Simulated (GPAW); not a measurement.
Here is a GPAW 26.7.0 calculation.

run.py

```python
from ase import Atoms
from ase.dft.bandgap import bandgap
from ase.io import write
from ase.units import GPa
from gpaw import GPAW, PW

atoms = Atoms(['Y', 'As'],
              cell=[[0.0, 2.905, 2.905],
                    [2.905, 0.0, 2.905],
                    [2.905, 2.905, 0.0]],
              scaled_positions=[[0.5, 0.5, 0.5],
                                [0.0, 0.0, 0.0]],
              pbc=True)

calc = GPAW(mode=PW(600),
            xc='PBE',
            kpts={'size': (10, 10, 10), 'gamma': True},
            occupations={'name': 'fermi-dirac', 'width': 0.05},
            nbands=18,
            convergence={'density': 1e-05, 'energy': 1e-05},
            maxiter=100,
            txt='gpaw.txt')
atoms.calc = calc
energy = atoms.get_potential_energy()
forces = atoms.get_forces()
stress = atoms.get_stress()
calc.write('gs.gpw')
write('result.traj', atoms)
print(f'Energy: {energy:.6f} eV')
print('Forces (eV/A):')
print(forces.round(4))
print('Stress (GPa):', (stress / GPa).round(3))
print('Fermi level:', round(calc.get_fermi_level(), 4), 'eV')
print(f'Gap: {bandgap(calc)[0]:.4f} eV, direct: {bandgap(calc, direct=True)[0]:.4f} eV')
```

Potentials or basis: GPAW PAW data sets (gpaw-data 1.2.1), pw.

Run with:

```bash
$ OMP_NUM_THREADS=1 python run.py
```

**Question.** Predict the pressure.

**Answer.** 0.5 GPa.

**Question.** Predict the band gap on the k mesh.

**Answer.** None (metal or under the smearing width).

Timing: the PBE single point behind this (2 atoms in its input) needed 26 s on one thread of Arm Neoverse V1. The host was shared with other jobs, which can slow a run.
